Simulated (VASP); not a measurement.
Here is a VASP 6.6.1 calculation.

Contents of INCAR:

```
PREC     = Accurate       # precision mode
ENCUT    = 450            # plane-wave cutoff, eV
EDIFF    = 1E-6           # SCF threshold, eV
ISMEAR   = 0              # smearing method
SIGMA    = 0.05           # smearing width, eV
LREAL    = False          # projectors in reciprocal space
LASPH    = True           # aspherical terms in the spheres
NELM     = 150            # most SCF steps
ALGO     = Normal         # electronic algorithm
ISIF     = 2              # what is computed and relaxed
LWAVE    = False          # write WAVECAR
LCHARG   = False          # write CHGCAR
ISPIN    = 2              # spin polarisation
MAGMOM   = 5 -5 0 0 0 0 0 0 # initial moments
LORBIT   = 11             # projections on sites
LMAXMIX  = 4              # l up to which the mixer works
LDAU     = True           # DFT+U
LDAUTYPE = 2            
LDAUL    = 2 -1 -1        # shell
LDAUU    = 4 0 0          # U, eV
LDAUJ    = 0 0 0        
LDAUPRINT= 1            
GGA      = PS             # functional
KPAR     = 4
```

The input KPOINTS:

```
regular mesh
0
Gamma
  9 9 7
```

Contents of POSCAR:

```
NaFeO2
1.0
    1.5093693300      0.8714347900      5.3113561300
   -1.5093693300     -0.8714347800     10.6227122600
    0.0000000000     -3.4857391400     10.6227122600
Fe Na O
2 2 4
Direct
    0.5000000000      0.5000000000      0.0000000000
    0.5000000000      0.5000000000      0.5000000000
    0.0000000000      0.0000000000      0.0000000000
    0.0000000000      0.0000000000      0.5000000000
    0.2220000000      0.2220000000      0.0000000000
    0.7780000000      0.7780000000      0.0000000000
    0.2220000000      0.2220000000      0.5000000000
    0.7780000000      0.7780000000      0.5000000000
```

Potentials or basis: VASP PAW PBE potentials, release 64 (Fe, Na_pv, O).

Launch:

```console
$ cat potpaw_PBE.64/Fe/POTCAR potpaw_PBE.64/Na_pv/POTCAR potpaw_PBE.64/O/POTCAR > POTCAR
$ mpirun -np 4 vasp_std > vasp.out
```

Q: Estimate the band gap on the k mesh.

A: 1.57 eV.

Q: Estimate the net moment.

A: 0.00 μB per cell.

Forces in eV/Å, atoms in the order of the input:
```
Fe   0.000  0.000  0.000
Fe   0.000  0.000  0.000
Na   0.000  0.000  0.000
Na   0.000  0.000  0.000
O   -0.029 -0.017  3.232
O    0.029  0.017 -3.232
O   -0.029 -0.017  3.232
O    0.029  0.017 -3.232
```

Caveat: the PAW data sets were made with another functional, which shifts forces and pressure a little; an odd mesh through Γ misses points on the zone boundary, where band edges often lie.

The PBEsol+U single point behind this (8 atoms in its input) took 34 min (wall time) on 4 MPI ranks of Intel Xeon Platinum 8488C (Sapphire Rapids). The host was shared, so the time is rough.
